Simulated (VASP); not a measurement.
Here is a VASP 6.6.1 calculation.

The input INCAR:

```
ALGO = Normal ; EDIFF = 1E-7
ENCUT = 520 ; GGA = PE
ISIF = 2 ; ISMEAR = -1
LASPH = True ; LCHARG = False
LREAL = False ; LWAVE = False
NBANDS = 31 ; NELM = 80
PREC = Accurate ; SIGMA = 0.05
```

The input KPOINTS:

```
k-points
0
Gamma
  8 8 4
```

POSCAR

```
ZrSiS
1.0
    3.5440000000      0.0000000000      0.0000000000
    0.0000000000      3.5440000000      0.0000000000
    0.0000000000      0.0000000000      8.0550000000
Zr S Si
2 2 2
Direct
    0.5025530000      0.0161470000      0.7281490000
    0.0028930000      0.4976960000      0.2695330000
    0.4804110000      0.0094590000      0.3744140000
    0.0054590000      0.5036170000      0.6268850000
    0.4957930000      0.5056590000     -0.0061230000
    0.0098340000      0.0093430000     -0.0012010000
```

Potentials or basis: VASP PAW PBE potentials, release 64 (Zr_sv, S, Si).

The run is started by

```console
$ cat potpaw_PBE.64/Zr_sv/POTCAR potpaw_PBE.64/S/POTCAR potpaw_PBE.64/Si/POTCAR > POTCAR
$ mpirun -np 1 vasp_std > vasp.out
```

Predict the band gap on the k mesh.

none (metal or under the smearing width).

What does it give for the pressure?

2.5 GPa.

Predict the largest force.

0.821 eV/Å.

Stress tensor (GPa, compression positive):
```
 2.20 -0.15  0.27
-0.15  2.60  0.32
 0.27  0.32  2.83
```

Timing: the PBE single point behind this (6 atoms in its input) needed 4.3 min (wall time) on one MPI rank of Intel Xeon Platinum 8559C (Emerald Rapids). The host was shared with other jobs.
